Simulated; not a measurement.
# The polar optical mode of GaP at 35 GPa, worked through

Method: DFT PBE, scalar-relativistic, plane waves, PAW. Settings: 420 eV plane-wave cutoff, Γ-centred 10×10×10 mesh, fixed occupations. No spin polarisation. Phonons by linear response, acoustic sum rule imposed.

The cell, relaxed at 35 GPa:
```
Ga P
1.0
     0.00000    2.52595    2.52595
     2.52595    0.00000    2.52595
     2.52595    2.52595    0.00000
Ga P
1 1
Direct
  0.00000 0.00000 0.00000
  0.75000 0.75000 0.75000
```

The real crystal has changed phase below this pressure. The run warned that the force constants aren't converged on this k mesh, so the frequencies and all that is formed from them are rough.

Linear response gives ν_TO = 468.3 cm⁻¹, Born charges ±1.777 e (positive on Ga) and ε∞ = 9.688. The primitive cell holds 32.233 Å³, and the masses are 69.723 and 30.974 amu.

Q: Find ν_LO and the static dielectric constant.

A: The long-wave field adds a restoring force: ω_LO² − ω_TO² = Z*²e²/(ε_vac ε∞ μV). In these units ν_LO² − ν_TO² = 4.92064×10⁷ Z*²/(μ V ε∞) cm⁻², with μ = m₁m₂/(m₁ + m₂) = 21.446 amu: 23209 cm⁻². So ν_LO = √(468.3² + 23209) = 492.5 cm⁻¹, and the run gives 492.4. Lyddane–Sachs–Teller then gives ε0 = ε∞ (ν_LO/ν_TO)² = 10.71, against 10.71 in the run (it forms both from the same three quantities, so the match checks the arithmetic only). Between ν_TO and ν_LO the dielectric function is negative and an undamped crystal reflects fully: a reststrahlen band from 20.3 to 21.4 μm.

Q: What do the Clausius–Mossotti polarisability and the Szigeti charge come to?

A: With the Lorentz local field, α = (3V/4π)(ε∞ − 1)/(ε∞ + 2) = 5.72 Å³ for the pair, and e_S = 3Z*/(ε∞ + 2) = 0.46 e. The Born charge includes the electrons' response to the dipole's own local field, and e_S takes that enhancement out. The Lorentz field assumes point-like polarisable ions, a poor picture once ε∞ is this large, since the electron clouds then overlap or are shared, so both numbers are formal here.

Q: How strongly does a slow electron couple to the LO mode?

A: For one isotropic parabolic band, Fröhlich's constant is α_F = (1/ε∞ − 1/ε0) √(m* Ry/ħω_LO), with Ry = 13.606 eV, ħω_LO = 61.1 meV and m* in free-electron masses: α_F = 0.0099 × 14.93 × √m* = 0.15 √m*. The band mass isn't part of this run; for m* = 0.1, 0.3 and 1 it gives 0.05, 0.08, 0.15. In weak coupling the polaron lies α_F ħω_LO below the band edge (5 meV at m* = 0.3) with a mass m*(1 + α_F/6); past α_F of about 5 or 6 that expansion fails. A semilocal functional's ε∞ tends to be too large, which taken alone lowers α_F.

Cost: 1 run of about 1.7 core-minutes, on Intel Xeon Platinum 8259CL (Skylake/Cascade Lake) (shared hosts).

The ions add little to the dielectric response: ε0 is 10.71 against an ε∞ of 9.688, so screening is overwhelmingly electronic. This fits a mainly covalent tetrahedral network with a modest electronegativity difference. The Born charge of 1.777 e still gives the optical mode a clear dipole, but the valence electrons screen its long-range field, and the stiff bonds limit how far the sublattices move in a static field. Hence the narrow reststrahlen band and the weak Fröhlich coupling for all three trial masses.

An error in the short-range force constants would shift both optical branches but leave the difference of their squares unchanged, since that depends only on the charge, ε∞, volume and masses. The picture of a weakly polar lattice is therefore probably sturdier than either frequency. The coupling estimate is best read as a scale for electrons, because the conduction valleys of zinc-blende GaP near X are strongly anisotropic and a single isotropic mass can't describe them fully. With only one volume computed, the effect of compression on polarity remains open.
